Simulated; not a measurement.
ZrNb: what changed settings do

All trials start from this input:

```yaml
crystal:
  lattice:
    - [1.720188, -2.439556, 0.0]
    - [1.720188, 2.439556, 0.0]
    - [0.0, 0.0, 4.869488]
  atoms:
    - { symbol: Zr, position: [0.5, 0.5, 0.5] }
    - { symbol: Nb, position: [0.0, 0.0, 0.0] }
basis:
  ecutwfc: 420
kpoints:
  mp_grid: { grid: [6, 6, 4] }
hamiltonian:
  xc: pbe
scf:
  occupations: { method: gaussian, width: 0.1 }
output:
  forces: true
  stress: true
  eigenvalues: true
```

Command:

```bash
dft run input.yaml --threads 1 --pin off --max-ram 1331MiB --backend cpu --events-out ev --progress --plain --runs-dir out
```

The run converges in 7 SCF iterations on 39 irreducible k-points: pressure -1.71 GPa, no gap.

Settings here are deliberately varied, not converged. Each trial's input is given as a difference from the reference's; energies are extrapolated to zero smearing where there is one, and pressure is positive in compression.

Trial 1:

```diff
 hamiltonian:
+  hubbard: { sites: [{ species: Nb, l: d, u: 7.9, j: 0.93 }] }
 scf:
+  n_extra_bands: 5
```

What happens?

The run converges in 20 SCF iterations on 39 irreducible k-points: pressure 8.53 GPa, no gap. It warns that the count of filled bands differs between k-points. Under a U the state reached may not be the lowest.

Wall time of the runs with 2 atoms in the input: PBE single point, 3 s; PBE+U single point, 10 s. They ran on one thread (processor not recorded). Each time covers all that its run computed. The program was a development build.
